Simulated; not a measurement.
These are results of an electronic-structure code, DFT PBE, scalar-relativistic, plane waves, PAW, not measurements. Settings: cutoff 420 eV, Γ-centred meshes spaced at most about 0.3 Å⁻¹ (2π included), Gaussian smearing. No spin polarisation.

Temperature and zero-point effects are left out.

Compare these two cells of WF₆, each relaxed at this level.

1.

```cif
data_structure
_symmetry_space_group_name_H-M 'R-3:H'
_symmetry_Int_Tables_number 148
_cell_length_a 5.6851
_cell_length_b 5.6851
_cell_length_c 14.9764
_cell_angle_alpha 90.000
_cell_angle_beta 90.000
_cell_angle_gamma 120.000
_cell_volume 419.20
loop_
_atom_site_label
_atom_site_type_symbol
_atom_site_symmetry_multiplicity
_atom_site_Wyckoff_symbol
_atom_site_fract_x
_atom_site_fract_y
_atom_site_fract_z
_atom_site_occupancy
W1 W 3 b 0.33333 0.66667 0.16667 1
F1 F 18 f 0.59860 0.93455 0.09525 1
```

2.

```cif
data_structure
_symmetry_space_group_name_H-M 'P4/mnc'
_symmetry_Int_Tables_number 128
_cell_length_a 6.3769
_cell_length_b 6.3769
_cell_length_c 7.2726
_cell_angle_alpha 90.000
_cell_angle_beta 90.000
_cell_angle_gamma 90.000
_cell_volume 295.74
loop_
_atom_site_label
_atom_site_type_symbol
_atom_site_symmetry_multiplicity
_atom_site_Wyckoff_symbol
_atom_site_fract_x
_atom_site_fract_y
_atom_site_fract_z
_atom_site_occupancy
W1 W 2 a 0.50000 0.50000 0.50000 1
F1 F 4 e 0.50000 0.50000 0.75492 1
F2 F 8 h 0.76817 0.38711 0.50000 1
```

Question: Which is lower in energy, and by how much?

Answer: Cell 1 is lower, by 4 meV/atom. Cell 1 has space group R-3 (No. 148), 20.0 Å³/atom and a gap of 5.18 eV on its mesh; cell 2 has space group P4/mnc (No. 128), 21.1 Å³/atom and a gap of 5.17 eV. In cell 1, around W lie 6 F at 1.85 Å; F has 1 W at 1.85 Å. In cell 2, W has 6 F at 1.85–1.86 Å; F on a site of symmetry 4 has 1 W at 1.85 Å; F on a site of symmetry m is surrounded by 1 W at 1.86 Å. Both come from invented guesses. The lowest form computed isn't among them: it has space group Pnma (No. 62), 19.6 Å³/atom, is reached from a Materials Project cell and lies under 1 meV/atom below the best shown.

No dispersion correction is applied, so the spacing and binding between layers, chains or molecules are poorly described (R-3, P4/mnc), and this can change margins and order among such cells. Spin–orbit coupling, which can matter for W, is left out. Kohn–Sham gaps at this level usually fall short of measured ones. Cells relaxed within their symmetry can be saddle points. Some candidate types were left out of the draw beforehand, so a known form may be missing.
